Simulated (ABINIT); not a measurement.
The system is TaF3.

```
Ta F
1.0
     3.90120    0.00000    0.00000
     0.00000    3.90120    0.00000
     0.00000    0.00000    3.90120
Ta F
1 3
Direct
  0.00000 0.00000 0.00000
  0.00000 0.00000 0.50000
  0.00000 0.50000 0.00000
  0.50000 0.00000 0.00000
```

Program: ABINIT 10.8.3 (patched build). Alike in all runs: no spin polarisation; cell as given; k mesh 7 × 7 × 7; smearing fermi-dirac 0.05 eV.

Q: Order these runs on this cell by their pressure, lowest first.
A. level PBE; potentials or basis JTH PAW PBE v2.0; cutoff (eV) 626; fine-grid cutoff 1224.51 eV
B. level PBEsol; potentials or basis PseudoDojo NC SR PBEsol v0.4.1 standard; cutoff (eV) 1143
C. level LDA+U; potentials or basis JTH PAW PBE v2.0; U Ta d U = 2 eV; cutoff (eV) 626; double counting (usepawu) 1; fine-grid cutoff 1224.51 eV
D. level LDA+U; potentials or basis JTH PAW PBE v2.0; U Ta d U = 0 eV; cutoff (eV) 626; double counting (usepawu) 1; fine-grid cutoff 1224.51 eV
E. level LDA+U; potentials or basis JTH PAW PBE v2.0; U Ta d U = 6 eV; cutoff (eV) 626; double counting (usepawu) 1; fine-grid cutoff 1224.51 eV

A: D (15.4 GPa), C (17.5 GPa), B (19.2 GPa), E (22.0 GPa), A (25.1 GPa).

Caveats: the PAW data sets were made with another functional, which shifts forces and pressure a little (some runs); U without spin polarisation on a metal has little footing (some runs); so large a pressure means that the cell lies far from this level's equilibrium, or that cutoff or potentials fall short (some runs).

Not every run made on this cell is shown here.

Wall time of the runs with 4 atoms in the input: LDA+U single point (3 runs), 35 to 38 s each on one thread of Arm Neoverse V1; PBE single point, 52 s on one thread of Arm Neoverse V2; PBEsol band structure, 3.4 min on one thread of Arm Neoverse V2. Launch command of the longest: `abinit run.abi > log 2>&1`. This isn't a like-for-like benchmark. The hosts were shared with other jobs, which can slow a run.
